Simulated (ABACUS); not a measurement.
Crystal: CaIn.

```
In Ca
1.0
     3.84337    0.00000    0.00000
     0.00000    3.84337    0.00000
     0.00000    0.00000    3.84337
In Ca
1 1
Direct
  0.50000 0.50000 0.50000
  0.00000 0.00000 0.00000
```

The cell comes from a database or a generator and needn't be the stable form of this composition.

| Item | Value |
| --- | --- |
| Program | ABACUS 3.10.1 |
| Task | single point |
| Functional | PBE |
| Potentials or basis | PseudoDojo NC SR 0.4.1 PBE standard |
| Cutoff | 966 eV |
| Density cutoff | 3864 eV |
| Basis | plane waves |
| k mesh | 7 × 7 × 7 |
| Occupations | fermi-dirac, width 0.05 eV |
| Spin | no spin polarisation |

On this cell: pressure 0.5 GPa; largest force zero by symmetry; band gap on the k mesh none (metal or under the smearing width).

The same run follows on a disturbed copy (atoms moved at random, drawn with an rms of 0.05 Å):

```
CELL_PARAMETERS angstrom
3.84337 0.00000 0.00000
0.00000 3.84337 0.00000
0.00000 0.00000 3.84337
ATOMIC_POSITIONS crystal
In 0.50641 0.50689 0.51313
Ca 0.00378 0.99838 0.99840
```

Q: What does the disturbed cell give?

A: The energy (extrapolated to zero smearing) moves by +2.9 meV/atom; pressure 0.5 GPa; largest force 0.173 eV/Å; band gap on the k mesh none (metal or under the smearing width).

Forces on the atoms (eV/Å):
```
In  -0.027 -0.086 -0.148
Ca   0.027  0.086  0.148
```

Time and hardware: of two timed runs behind this (PBE single point; inputs of 2 atoms), the shorter took 2.4 s of wall time and the longer 16 s, on 4 MPI ranks of AMD EPYC 9R45 (Zen 5). Launch command: `OMP_NUM_THREADS=1 mpirun -np 4 abacus > log`. The hosts were shared with other jobs, which can slow a run.
